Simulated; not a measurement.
The system is CuWO4.

```
W Cu O
1.0
     4.69640    0.00000    0.00000
     0.20748    4.86918    0.00000
     0.73154    0.13478    5.78104
W Cu O
2 2 8
Direct
  0.98340 0.26700 0.82550
  0.01660 0.73300 0.17450
  0.50380 0.23620 0.33790
  0.49620 0.76380 0.66210
  0.21550 0.05120 0.09640
  0.78450 0.94880 0.90360
  0.27070 0.09560 0.61410
  0.72930 0.90440 0.38590
  0.77570 0.43240 0.12310
  0.22430 0.56760 0.87690
  0.75190 0.41710 0.64440
  0.24810 0.58290 0.35560
```

```yaml
Program: an electronic-structure code
Task: relaxation of cell and atoms
Functional: PBE
Potentials_or_basis: built-in PAW
Cutoff: "420 eV (not typed: the program's choice for these potentials)"
k_mesh: 6 × 6 × 5
Occupations: fermi-dirac, width 0.05 eV
Spin: no spin polarisation
```

At the start: volume 11.02 Å³/atom.

**Question.** How do energy, volume and symmetry change on relaxing?

**Answer.** It ends after 22 steps and the volume is 11.99 Å³/atom (+8.9 %); space group P-1 (No. 2, to 0.05 Å).

The path:
```tsv
step	energy change (eV)	largest force (eV/Å)	volume (Å³)
1	0.0000	3.0523	132.20
2	-0.2981	0.8726	135.69
3	-0.3936	0.5387	137.83
4	-0.4366	0.1580	138.68
5	-0.4385	0.3274	139.25
6	-0.4459	0.1288	139.38
7	-0.4468	0.0358	139.74
8	-0.4465	0.0175	139.86
9	-0.4466	0.0059	139.84
10	-0.5057	0.0059	139.84
11	-0.5081	0.0303	141.14
12	-0.5042	0.0463	142.62
13	-0.5038	0.0551	142.71
14	-0.5039	0.0137	142.71
15	-0.5040	0.0047	142.71
16	-0.5216	0.0044	142.71
17	-0.5192	0.0137	143.47
18	-0.5184	0.0164	143.66
19	-0.5185	0.0027	143.65
20	-0.5234	0.0028	143.65
21	-0.5223	0.0028	143.92
22	-0.5235	0.0027	143.92
```

Final structure:
```yaml
crystal:
  lattice:
    - [4.88032, 0.11463, 0.19164]
    - [0.33446, 4.91573, 0.07785]
    - [0.99938, 0.23615, 6.05066]
  atoms:
    - { symbol: W, position: [0.97891, 0.25750, 0.83341] }
    - { symbol: W, position: [0.02109, 0.74250, 0.16659] }
    - { symbol: Cu, position: [0.50927, 0.25682, 0.34527] }
    - { symbol: Cu, position: [0.49073, 0.74318, 0.65473] }
    - { symbol: O, position: [0.21226, 0.04074, 0.07574] }
    - { symbol: O, position: [0.78774, 0.95926, 0.92426] }
    - { symbol: O, position: [0.27163, 0.09618, 0.62098] }
    - { symbol: O, position: [0.72837, 0.90382, 0.37902] }
    - { symbol: O, position: [0.79219, 0.43183, 0.12429] }
    - { symbol: O, position: [0.20781, 0.56817, 0.87571] }
    - { symbol: O, position: [0.75975, 0.43735, 0.66279] }
    - { symbol: O, position: [0.24025, 0.56265, 0.33721] }
```

Caveat: the plane-wave basis is chosen anew once the cell has moved, so the energies of steps on either side of that aren't comparable; the pressure holds a Pulay correction of +0.7 GPa for the finite cutoff; the run has no spin polarisation.

Time and hardware: the PBE cell relaxation behind this (12 atoms in its input) took 4.8 min (wall time) on 4 threads of AMD EPYC 7R13 (Zen 3), with a peak memory of 1.1 GiB. The command was `dft run input.yaml --threads 4 --pin off --max-ram 11264MiB --backend cpu --events-out ev --progress --plain --runs-dir out`. The host was shared, and the program was a development build.
